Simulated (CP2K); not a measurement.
# TaSe2 (P-3m1) in CP2K: settings compared

One crystal, TaSe2, is run at these levels: LDA, PBEsol; tasks: band structure.

All numbers are computed with CP2K 2026.2; they aren't measurements. Logs are shortened: lines on timing, memory, paths and dates and some standing lists are left out, and cuts for length are marked.

## (1) Starting point

The structure is trigonal, space group P-3m1 (No. 164). The conventional cell has a = 3.510 Å, b = 3.510 Å, c = 6.600 Å, α = 90.00°, β = 90.00°, γ = 120.00°. Ta (site symmetry -3m) is surrounded by 6 Se at 2.60 Å. Se (site symmetry 3m) has 3 Ta at 2.60 Å as nearest neighbours.

The cell is a database's computed one.

## (2) Band structure, LDA

tase2_bands.inp reads:

```
&GLOBAL
  PROJECT tase2_bands
  RUN_TYPE ENERGY_FORCE
  PRINT_LEVEL LOW
&END GLOBAL
&FORCE_EVAL
  METHOD QS
  STRESS_TENSOR ANALYTICAL
  &DFT
    BASIS_SET_FILE_NAME BASIS_MOLOPT_UZH
    POTENTIAL_FILE_NAME GTH_POTENTIALS
    &MGRID
      CUTOFF 450
      REL_CUTOFF 60
      NGRIDS 4
    &END MGRID
    &QS
      METHOD GPW
      EPS_DEFAULT 1.0E-10
    &END QS
    &KPOINTS
      SCHEME MONKHORST-PACK 9 9 4
      GAMMA_CENTERED T
      SYMMETRY T
      SYMMETRY_BACKEND SPGLIB
    &END KPOINTS
    &SCF
      SCF_GUESS ATOMIC
      EPS_SCF 1.0E-6
      MAX_SCF 100
      ADDED_MOS 15
      CHOLESKY OFF
      EPS_EIGVAL 1.0E-7
      &DIAGONALIZATION ON
        ALGORITHM STANDARD
      &END DIAGONALIZATION
      &MIXING ON
        METHOD BROYDEN_MIXING
        ALPHA 0.4
        BETA 1.5
        NBUFFER 8
      &END MIXING
      &SMEAR ON
        METHOD FERMI_DIRAC
        ELECTRONIC_TEMPERATURE [K] 580.226
      &END SMEAR
    &END SCF
    &XC
      &XC_FUNCTIONAL
        &LDA_X
        &END LDA_X
        &LDA_C_PW
        &END LDA_C_PW
      &END XC_FUNCTIONAL
    &END XC
    &PRINT
      &KPOINTS ON
      &END KPOINTS
      &MULLIKEN ON
      &END MULLIKEN
      &MO ON
        ENERGIES T
        OCCUPATION_NUMBERS T
        &EACH
          QS_SCF 0
        &END EACH
        ADD_LAST NUMERIC
      &END MO
      &BAND_STRUCTURE
        FILE_NAME bands.bs
        ADDED_MOS 4
        &KPOINT_SET
          UNITS B_VECTOR
          NPOINTS 6
          SPECIAL_POINT GAMMA 0.00000000 0.00000000 0.00000000
          SPECIAL_POINT M 0.50000000 0.00000000 0.00000000
          SPECIAL_POINT K 0.33333333 0.33333333 0.00000000
          SPECIAL_POINT GAMMA 0.00000000 0.00000000 0.00000000
          SPECIAL_POINT A 0.00000000 0.00000000 0.50000000
          SPECIAL_POINT L 0.50000000 0.00000000 0.50000000
          SPECIAL_POINT H 0.33333333 0.33333333 0.50000000
          SPECIAL_POINT A 0.00000000 0.00000000 0.50000000
        &END KPOINT_SET
        &KPOINT_SET
          UNITS B_VECTOR
          NPOINTS 6
          SPECIAL_POINT L 0.50000000 0.00000000 0.50000000
          SPECIAL_POINT M 0.50000000 0.00000000 0.00000000
        &END KPOINT_SET
        &KPOINT_SET
          UNITS B_VECTOR
          NPOINTS 6
          SPECIAL_POINT K 0.33333333 0.33333333 0.00000000
          SPECIAL_POINT H 0.33333333 0.33333333 0.50000000
        &END KPOINT_SET
      &END BAND_STRUCTURE
    &END PRINT
  &END DFT
  &SUBSYS
    &CELL
      A 3.5098476785 0.0000000000 0.0000000000
      B -1.7549238393 3.0396172530 0.0000000000
      C 0.0000000000 0.0000000000 6.5995988500
      PERIODIC XYZ
    &END CELL
    &COORD
      SCALED
      Ta  0.0000000000 0.0000000000 0.0000000000
      Se  0.3333333333 0.6666666667 0.2466072700
      Se  0.6666666667 0.3333333333 0.7533927300
    &END COORD
    &KIND Ta
      BASIS_SET TZVP-MOLOPT-PBE-GTH-q13
      POTENTIAL GTH-PADE-q13
    &END KIND
    &KIND Se
      BASIS_SET TZVP-MOLOPT-PBE-GTH-q6
      POTENTIAL GTH-PADE-q6
    &END KIND
    &PRINT
      &ATOMIC_COORDINATES ON
      &END ATOMIC_COORDINATES
      &CELL ON
      &END CELL
    &END PRINT
  &END SUBSYS
  &PRINT
    &FORCES ON
    &END FORCES
    &STRESS_TENSOR ON
    &END STRESS_TENSOR
  &END PRINT
&END FORCE_EVAL
```

Potentials or basis: GTH_POTENTIALS Ta GTH-PADE-q13, Se GTH-PADE-q6; TZVP-MOLOPT-PBE-GTH basis.

The run is started by

```console
OMP_NUM_THREADS=1 cp2k.psmp -i tase2_bands.inp -o tase2_bands.out
```

tase2_bands.out:

```text

 CP2K| version string:                                       CP2K version 2026.2
 CP2K| Input file name                                           tase2_bands.inp

 GLOBAL| Force Environment number                                              1
 GLOBAL| Basis set file name                                    BASIS_MOLOPT_UZH
 GLOBAL| Potential file name                                      GTH_POTENTIALS
 GLOBAL| MM Potential file name                                     MM_POTENTIAL
 GLOBAL| Coordinate file name                                      __STD_INPUT__
 GLOBAL| Method name                                                        CP2K
 GLOBAL| Project name                                                tase2_bands
 GLOBAL| Run type                                                   ENERGY_FORCE
 GLOBAL| FFT library                                                       FFTW3
 GLOBAL| Diagonalization library                                       ScaLAPACK
 GLOBAL| Cholesky decomposition library                                ScaLAPACK
 GLOBAL| DGEMM library                                                      BLAS
 GLOBAL| Direct generalized diagonalization requested                          F
 GLOBAL| Matrix multiplication library                                 ScaLAPACK
 GLOBAL| Global print level                                                  LOW
 GLOBAL| Total number of message passing processes                             1
 GLOBAL| Number of threads for this process                                    1
 GLOBAL| CPU model name                                                  UNKNOWN

 CELL| Volume [angstrom^3]:                                            70.408438
 CELL| Vector a [angstrom]:       3.510     0.000     0.000   |a| =     3.509848
 CELL| Vector b [angstrom]:      -1.755     3.040     0.000   |b| =     3.509848
 CELL| Vector c [angstrom]:       0.000     0.000     6.600   |c| =     6.599599
 CELL| Angle (b,c), alpha [degree]:                                    90.000000
 CELL| Angle (a,c), beta  [degree]:                                    90.000000
 CELL| Angle (a,b), gamma [degree]:                                   120.000000
 CELL| Numerically orthorhombic:                                              NO
 CELL| Periodicity                                                           XYZ

 CELL_REF| Volume [angstrom^3]:                                        70.408438
 CELL_REF| Vector a [angstrom     3.510     0.000     0.000   |a| =     3.509848
 CELL_REF| Vector b [angstrom    -1.755     3.040     0.000   |b| =     3.509848
 CELL_REF| Vector c [angstrom     0.000     0.000     6.600   |c| =     6.599599
 CELL_REF| Angle (b,c), alpha [degree]:                                90.000000
 CELL_REF| Angle (a,c), beta  [degree]:                                90.000000
 CELL_REF| Angle (a,b), gamma [degree]:                               120.000000
 CELL_REF| Numerically orthorhombic:                                          NO
 CELL_REF| Periodicity                                                       XYZ

[... 8 lines left out ...]
 TOTAL NUMBERS AND MAXIMUM NUMBERS

  Total number of            - Atomic kinds:                                   2
                             - Atoms:                                          3
                             - Shell sets:                                     3
                             - Shells:                                        25
                             - Primitive Cartesian functions:                 14
                             - Cartesian basis functions:                     77
                             - Spherical basis functions:                     69

  Maximum angular momentum of- Orbital basis functions:                        3
                             - Local part of the GTH pseudopotential:          2
                             - Non-local part of the GTH pseudopotential:      4

 MODULE QUICKSTEP: ATOMIC COORDINATES IN ANGSTROM

   Atom Kind Element         X             Y             Z       Z(eff)     Mass
      1    1 Ta   73      0.000000      0.000000      0.000000  13.0000 180.9479
      2    2 Se   34     -0.000000      2.026412      1.627509   6.0000  78.9600
      3    2 Se   34      1.754924      1.013206      4.972090   6.0000  78.9600

 SCF PARAMETERS         Density guess:                                    ATOMIC
                        --------------------------------------------------------
                        max_scf:                                             100
[... 7 lines left out ...]
                        --------------------------------------------------------
                        level_shift [a.u.]:                             0.000000
                        added MOs                                        15    0
                        --------------------------------------------------------
[... 65 lines left out ...]

 Extrapolation method: initial_guess

 Number of electrons:                                                         25
 Number of occupied orbitals:                                                 13
 Number of molecular orbitals:                                                28

 Number of orbital functions:                                                 69
 Number of independent orbital functions:                                     69

 SCF WAVEFUNCTION OPTIMIZATION

  Step     Update method      Time    Convergence         Total energy    Change
  ------------------------------------------------------------------------------
     1 NoMix/Diag. 0.40E+00    2.2     1.43874555       -77.7582041652 -7.78E+01
     2 Broy./Diag. 0.40E+00    2.0     0.04692863       -77.5765495165  1.82E-01
     3 Broy./Diag. 0.40E+00    2.0     0.07061784       -77.5658682059  1.07E-02
     4 Broy./Diag. 0.40E+00    2.1     0.02589996       -77.4479706376  1.18E-01
     5 Broy./Diag. 0.40E+00    2.0     0.00550948       -77.4755858682 -2.76E-02
     6 Broy./Diag. 0.40E+00    2.1     0.00585149       -77.4441757555  3.14E-02
     7 Broy./Diag. 0.40E+00    2.1     0.00279475       -77.4473227594 -3.15E-03
     8 Broy./Diag. 0.40E+00    2.1     0.00173838       -77.4583379576 -1.10E-02
     9 Broy./Diag. 0.40E+00    2.1     0.00021466       -77.4677051311 -9.37E-03
    10 Broy./Diag. 0.40E+00    2.1     0.00014159       -77.4686369666 -9.32E-04
    11 Broy./Diag. 0.40E+00    2.1     0.00002555       -77.4684689975  1.68E-04
    12 Broy./Diag. 0.40E+00    2.1     0.00003187       -77.4680879946  3.81E-04
    13 Broy./Diag. 0.40E+00    2.1     0.00000485       -77.4680463796  4.16E-05
    14 Broy./Diag. 0.40E+00    2.1     0.00000207       -77.4680549459 -8.57E-06
    15 Broy./Diag. 0.40E+00    2.1     0.00000097       -77.4680609868 -6.04E-06

  *** SCF run converged in    15 steps ***

  Electronic density on regular grids:        -25.0000000001       -0.0000000001
  Core density on regular grids:               24.9999999964       -0.0000000036
  Total charge density on r-space grids:       -0.0000000037
  Total charge density g-space grids:          -0.0000000037

  Overlap energy of the core charge distribution:               0.00000000555238
  Self energy of the core charge distribution:               -126.50518309175091
  Core Hamiltonian energy:                                     28.06455042318536
  Hartree energy:                                              31.89714424985722
  Exchange-correlation energy:                                -10.92399849750595
  Electronic entropic energy:                                  -0.00057407592590
  Fermi energy:                                                 0.23798173893221

  Total energy:                                               -77.46806098676832
  Total energy (extrapolated to T->0):                        -77.46777394880537

 MO| EIGENVALUES AND OCCUPATION NUMBERS FOR K POINT 1
 MO|
 MO|  Index      Eigenvalue [a.u.]        Eigenvalue [eV]             Occupation
 MO|      1              -2.331767             -63.450607               2.000000
 MO|      2              -1.035501             -28.177423               2.000000
 MO|      3              -1.032695             -28.101061               2.000000
 MO|      4              -1.026246             -27.925560               2.000000
 MO|      5              -0.252217              -6.863167               2.000000
 MO|      6              -0.236937              -6.447385               2.000000
[... 462 lines left out ...]
 MO|     27               0.858258              23.354393               0.000000
 MO|     28               0.876919              23.862171               0.000000
 MO| Sum:                                                              25.994608
 MO| E(Fermi):            0.237982 a.u.          6.475812 eV

 [... the levels of further k-points ...]

 !-----------------------------------------------------------------------------!
                     Mulliken Population Analysis

 #  Atom  Element  Kind  Atomic population                           Net charge
       1     Ta       1         13.949468                             -0.949468
       2     Se       2          5.525265                              0.474735
       3     Se       2          5.525267                              0.474733
 # Total charge                             25.000000                  0.000000

 !-----------------------------------------------------------------------------!

 KPOINTS| Band Structure Calculation
 KPOINTS| Number of k-point sets                                               3
 KPOINTS| Number of added MOs/bands                                            4
 KPOINTS| Number of k-points in set    1                                      43
 KPOINTS| In units of b-vector [2pi/Bohr]
 KPOINTS| Special point     1       GAMMA     0.000000     0.000000     0.000000
 KPOINTS| Special point     2           M     0.500000     0.000000     0.000000
 KPOINTS| Special point     3           K     0.333333     0.333333     0.000000
 KPOINTS| Special point     4       GAMMA     0.000000     0.000000     0.000000
 KPOINTS| Special point     5           A     0.000000     0.000000     0.500000
 KPOINTS| Special point     6           L     0.500000     0.000000     0.500000
 KPOINTS| Special point     7           H     0.333333     0.333333     0.500000
 KPOINTS| Special point     8           A     0.000000     0.000000     0.500000
 KPOINTS| Number of k-points in set    2                                       7
 KPOINTS| In units of b-vector [2pi/Bohr]
 KPOINTS| Special point     1           L     0.500000     0.000000     0.500000
 KPOINTS| Special point     2           M     0.500000     0.000000     0.000000
 KPOINTS| Number of k-points in set    3                                       7
 KPOINTS| In units of b-vector [2pi/Bohr]
 KPOINTS| Special point     1           K     0.333333     0.333333     0.000000
 KPOINTS| Special point     2           H     0.333333     0.333333     0.500000

 ENERGY| Total FORCE_EVAL ( QS ) energy [hartree]            -77.468062873048680

 FORCES| Atomic forces [hartree/bohr]
 FORCES|   Atom     x               y               z               |f|
 FORCES|      1  1.64757034E-09  1.54385647E-08 -1.13601737E-09   1.55677328E-08
 FORCES|      2  3.55210398E-09 -4.08002272E-09  4.99056900E-03   4.99056900E-03
 FORCES|      3 -5.19967722E-09 -1.13585282E-08 -4.99056786E-03   4.99056786E-03
 FORCES| Sum    -2.89920020E-15  1.38138885E-14 -1.65482211E-13
 FORCES| Total atomic force                                       1.66083085E-13

 STRESS| Analytical stress tensor [bar]
 STRESS|                        x                   y                   z
 STRESS|      x       -6.09880012103E+04   4.68995025186E-03  -4.78934623641E-03
 STRESS|      y        4.68995025186E-03  -6.09870726448E+04   2.47554458011E-01
 STRESS|      z       -4.78934623641E-03   2.47554458011E-01  -5.76342718037E+03
 STRESS| 1/3 Trace                                            -4.25795003452E+04
 STRESS| Determinant                                          -2.14369501671E+13

 STRESS| Eigenvectors and eigenvalues of the analytical stress tensor [bar]
 STRESS|                        1                   2                   3
 STRESS| Eigenvalues  -6.09880012340E+04  -6.09870726222E+04  -5.76342717925E+03
 STRESS|      x           0.999987245868      0.005050554569     -0.000000086725
 STRESS|      y          -0.005050554569      0.999987245858      0.000004482762
 STRESS|      z           0.000000109364     -0.000004482267      0.999999999990
```

Run time: 37 s. Hardware: 1 thread of Arm Neoverse V2, shared host; peak memory 0.34 GiB.

Results:

| Item | Value |
| --- | --- |
| Free energy | -2108.0132 eV |
| Pressure | -4.3 GPa |
| Largest force | 0.257 eV/Å |
| Band gap on the k mesh | none (metal or under the smearing width) |
| Mulliken charges | Ta -0.95; Se +0.47 e |

Forces in eV/Å, atoms in the order of the input:
```
Ta   0.000  0.000  0.000
Se   0.000  0.000  0.257
Se   0.000  0.000 -0.257
```

Levels at the corners of the path, in eV from the Fermi level:
```
point  band 9  band 10  band 11  band 12  band 13  band 14  band 15  band 16
    Γ   -3.32    -1.45    -0.26    -0.26    -0.04     0.22     0.22     3.81
    M   -4.10    -3.39    -3.15    -1.75    -0.91     2.33     2.74     3.59
    K   -4.97    -3.51    -3.51    -3.16     1.23     1.87     1.87     3.74
    Γ   -3.32    -1.45    -0.26    -0.26    -0.04     0.22     0.22     3.81
    A   -3.31    -3.31    -0.35    -0.35     0.21     0.21     0.73     4.24
    L   -4.07    -3.47    -2.26    -1.57    -1.21     2.32     2.74     3.99
    H   -5.03    -3.56    -3.33    -3.33     1.28     1.30     1.30     4.70
    A   -3.31    -3.31    -0.35    -0.35     0.21     0.21     0.73     4.24
    L   -4.07    -3.47    -2.26    -1.57    -1.21     2.32     2.74     3.99
    M   -4.10    -3.39    -3.15    -1.75    -0.91     2.33     2.74     3.59
    K   -4.97    -3.51    -3.51    -3.16     1.23     1.87     1.87     3.74
    H   -5.03    -3.56    -3.33    -3.33     1.28     1.30     1.30     4.70
```

Caveat: Mulliken charges move with the basis; spin-orbit coupling is left out, which moves the levels of the heavy elements; the basis of atomic orbitals isn't converged, which shifts pressures, moduli and gaps.

## (3) Band structure, PBEsol

Edit tase2_bands.inp of step 2 so:

```diff
@@ -10,3 +10,3 @@
     BASIS_SET_FILE_NAME BASIS_MOLOPT_UZH
-    POTENTIAL_FILE_NAME GTH_POTENTIALS
+    POTENTIAL_FILE_NAME POTENTIAL_UZH
     &MGRID
@@ -14,3 +14,3 @@
       REL_CUTOFF 60
-      NGRIDS 4
+      NGRIDS 5
     &END MGRID
@@ -44,3 +44,3 @@
         METHOD FERMI_DIRAC
-        ELECTRONIC_TEMPERATURE [K] 580.226
+        ELECTRONIC_TEMPERATURE 580.23
       &END SMEAR
@@ -49,6 +49,6 @@
       &XC_FUNCTIONAL
-        &LDA_X
-        &END LDA_X
-        &LDA_C_PW
-        &END LDA_C_PW
+        &GGA_X_PBE_SOL
+        &END GGA_X_PBE_SOL
+        &GGA_C_PBE_SOL
+        &END GGA_C_PBE_SOL
       &END XC_FUNCTIONAL
@@ -68,2 +68,7 @@
       &END MO
+      &LOWDIN ON
+      &END LOWDIN
+      &HIRSHFELD ON
+        SHAPE_FUNCTION DENSITY
+      &END HIRSHFELD
       &BAND_STRUCTURE
@@ -73,3 +78,3 @@
           UNITS B_VECTOR
-          NPOINTS 6
+          NPOINTS 8
           SPECIAL_POINT GAMMA 0.00000000 0.00000000 0.00000000
@@ -85,3 +90,3 @@
           UNITS B_VECTOR
-          NPOINTS 6
+          NPOINTS 8
           SPECIAL_POINT L 0.50000000 0.00000000 0.50000000
@@ -91,3 +96,3 @@
           UNITS B_VECTOR
-          NPOINTS 6
+          NPOINTS 8
           SPECIAL_POINT K 0.33333333 0.33333333 0.00000000
@@ -113,3 +118,3 @@
       BASIS_SET TZVP-MOLOPT-PBE-GTH-q13
-      POTENTIAL GTH-PADE-q13
+      POTENTIAL GTH-PBE-q13
     &END KIND
@@ -117,3 +122,3 @@
       BASIS_SET TZVP-MOLOPT-PBE-GTH-q6
-      POTENTIAL GTH-PADE-q6
+      POTENTIAL GTH-PBE-q6
     &END KIND
```

Potentials or basis: POTENTIAL_UZH Ta GTH-PBE-q13, Se GTH-PBE-q6; TZVP-MOLOPT-PBE-GTH basis.

The run is started by

```console
OMP_NUM_THREADS=1 cp2k.psmp -i tase2_bands.inp -o tase2_bands.out
```

Wall time 38 s (1 thread of Arm Neoverse V2, shared host); peak memory 0.34 GiB.

The run converged. Its results:

- Free energy: -2095.3872 eV
- Pressure: -1.4 GPa
- Largest force: 0.185 eV/Å
- Band gap on the k mesh: none (metal or under the smearing width)
- Mulliken charges: Ta -0.31; Se +0.16 e
- Hirshfeld charges: Ta +0.15; Se -0.07 e

Forces in eV/Å, atoms in the order of the input:
```
Ta   0.000  0.000  0.000
Se   0.000  0.000  0.185
Se   0.000  0.000 -0.185
```

Stress tensor (GPa, compression positive):
```
-2.24  0.00  0.00
 0.00 -2.24  0.00
 0.00  0.00  0.40
```

Levels at the corners of the path, in eV from the Fermi level:
```tsv
point	band 8	band 9	band 10	band 11	band 12	band 13	band 14	band 15	band 16	band 17
Γ	-3.22	-3.22	-1.33	-0.12	-0.12	-0.06	0.16	0.16	3.93	3.93
M	-4.49	-3.99	-3.29	-3.06	-1.65	-0.88	2.13	2.62	3.68	4.62
K	-4.88	-4.88	-3.40	-3.40	-3.10	1.23	1.80	1.80	3.59	3.59
Γ	-3.22	-3.22	-1.33	-0.12	-0.12	-0.06	0.16	0.16	3.93	3.93
A	-3.24	-3.20	-3.20	-0.21	-0.21	0.15	0.15	0.71	4.17	4.17
L	-4.89	-3.96	-3.37	-2.17	-1.47	-1.18	2.13	2.62	4.15	4.28
H	-4.94	-4.94	-3.49	-3.23	-3.23	1.26	1.26	1.26	4.51	4.51
A	-3.24	-3.20	-3.20	-0.21	-0.21	0.15	0.15	0.71	4.17	4.17
L	-4.89	-3.96	-3.37	-2.17	-1.47	-1.18	2.13	2.62	4.15	4.28
M	-4.49	-3.99	-3.29	-3.06	-1.65	-0.88	2.13	2.62	3.68	4.62
K	-4.88	-4.88	-3.40	-3.40	-3.10	1.23	1.80	1.80	3.59	3.59
H	-4.94	-4.94	-3.49	-3.23	-3.23	1.26	1.26	1.26	4.51	4.51
```

Caveat: Mulliken charges move with the basis; the potentials were made for another functional, which shifts forces and pressure; spin-orbit coupling is left out, which moves the levels of the heavy elements; this functional lacks dispersion, which binds the layers, so the pressure and a relaxed spacing across them are unreliable; the basis of atomic orbitals isn't converged, which shifts pressures, moduli and gaps.
